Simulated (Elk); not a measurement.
**ZnSe (Stilleite) under changes of volume**

One of the cells (22.757 Å³/atom); the others are scaled copies at fixed shape and fractional positions:

```
Se Zn
1.0
     0.00000    2.83380    2.83380
     2.83380    0.00000    2.83380
     2.83380    2.83380    0.00000
Se Zn
1 1
Cartesian
  4.2507 4.2507 4.2507
  0.0000 0.0000 0.0000
```

| Quantity | Value |
| --- | --- |
| Program | Elk 11.2.3 (patched build) |
| Functional | PBEsol |
| Potentials or basis | APW+lo converged |
| rgkmax | 10 |
| k mesh | 8 × 8 × 8 |
| Occupations | fermi-dirac, width 0.05 eV |
| Spin | no spin polarisation |

| volume (Å³/atom) | energy over the lowest point (meV/atom) | gap on the mesh (eV) |
| --- | --- | --- |
| 21.391 | 9.14 | 1.42 |
| 21.846 | 2.47 | 1.33 |
| 22.301 | 0.00 | 1.25 |
| 22.757 | ? | ? |
| 23.212 | 6.22 | 1.09 |
| 23.667 | 14.08 | 1.02 |
| 24.122 | 24.63 | 0.95 |

Question: What does the run at 22.757 Å³/atom give?

Answer: Energy over the lowest point 1.39 meV/atom; gap on the mesh 1.17 eV.

Worked out: A Birch-Murnaghan fit of order 3 (a polynomial in V^(-2/3)) to the other rows has its minimum at 22.36 Å³/atom with B0 = V·E''(V) = 65 GPa and B' = 4.6. It gives 1.42 meV/atom at 22.757 Å³/atom, against the run's 1.39. A straight line through the other rows of the gap, of slope -3.91 eV per unit of ln V (its deformation potential), gives 1.17 eV, against the run's 1.17.

Energies are extrapolated to zero smearing.

Caveats: some core charge leaks from the spheres.

Spin-orbit coupling on Se is left out.

Timing: 7 timed runs behind this (PBEsol equation of state; inputs of 2 atoms) needed 84 s to 1.7 min of wall time each (median 91 s), on 4 threads of Arm Neoverse V2. Launch command: `OMP_NUM_THREADS=4 elk`. The hosts were shared with other jobs, which can slow a run.
